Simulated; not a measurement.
Crystal: Fe2Ge.

```
CELL_PARAMETERS angstrom
4.16363 0.00000 0.00000
-2.08182 3.60581 0.00000
0.00000 0.00000 2.62647
ATOMIC_POSITIONS crystal
Ge 0.00000 0.00000 0.00000
Fe 0.33333 0.66667 0.50000
Fe 0.66667 0.33333 0.50000
```

The cell comes from a database or a generator and needn't be the stable form of this composition.

Base run:

| Quantity | Value |
| --- | --- |
| Program | unnamed code |
| Functional | PBEsol |
| Potentials or basis | all-electron LAPW, scalar-relativistic |
| Cutoff | 307 eV (chosen from the basis error) |
| Basis error allowed | 0.002 eV/atom |
| k mesh | 7 × 7 × 10 |
| Occupations | fermi-dirac, width 0.05 eV |
| Spin | collinear spin, ferromagnetic start |
| Starting moments | [0.0, 3.0, 3.0] μB |

Its results: pressure -7.0 GPa; net moment 5.05 μB per cell; site moments Ge +0.01; Fe +2.50 μB.

**Question.** The run is repeated on the same cell with these changes: functional from PBEsol to r2SCAN. What comes out?

**Answer.** Pressure 0.2 GPa; net moment 5.53 μB per cell; site moments Ge +0.01; Fe +2.79 μB.

Wall times with 3 atoms in the input: PBEsol band structure, 21 s; r2SCAN band structure, 26 s. They ran on 4 threads of Intel Xeon Platinum 8375C (Ice Lake). Each time covers all that its run computed. The hosts were shared, so the times are rough. The program was a development build.
